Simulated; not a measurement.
The system is Pa.

```
Pa
1.0
    -1.96250    1.96250    1.61900
     1.96250   -1.96250    1.61900
     1.96250    1.96250   -1.61900
Pa
1
Direct
  0.00000 0.00000 0.00000
```

Base run:

| Quantity | Value |
| --- | --- |
| Program | unnamed code |
| Functional | PBEsol |
| Potentials or basis | built-in PAW |
| Cutoff | 420 eV |
| Density cutoff | 1680 eV |
| k mesh | 11 × 11 × 11 |
| Occupations | fermi-dirac, width 0.05 eV |
| Spin | no spin polarisation |

Its results: band gap on the k mesh none (metal or under the smearing width); pressure -6.1 GPa.

Q: After a change of settings the same cell gave: band gap on the k mesh none (metal or under the smearing width); pressure -8.1 GPa. Which change was it?
A. functional from PBEsol to LDA; occupations from fermi-dirac, width 0.05 eV to gaussian, width 0.1 eV
B. functional from PBEsol to r2SCAN; cutoff from 420 eV to 500 eV; density cutoff from 1680 eV to 2000 eV; k mesh from 11 × 11 × 11 to 8 × 8 × 8
C. spin from no spin polarisation to spin-orbit coupling, no magnetisation; potential files from those of the base run to others of the same set

A: A.

Caveats: spin-orbit coupling is left out, which moves the levels of the heavy elements; the PAW data sets come from PBE, with cores solved anew for the run's functional, which leaves a small shift of forces and pressure.

Not every run made on this cell is shown here.

Wall time of the runs: LDA single point, 1.5 s; PBEsol single point, 1.6 s; r2SCAN band structure, 4.9 s; PBEsol band structure with spin-orbit coupling, 18 s. They ran on 2 threads of Arm Neoverse V1 or Arm Neoverse V2. Launch command: `dft run input.yaml --threads 2 --pin off --max-ram 5632MiB --backend cpu --events-out ev --progress --plain --runs-dir out`. This isn't a like-for-like benchmark. The hosts were shared, and the program was a development build.
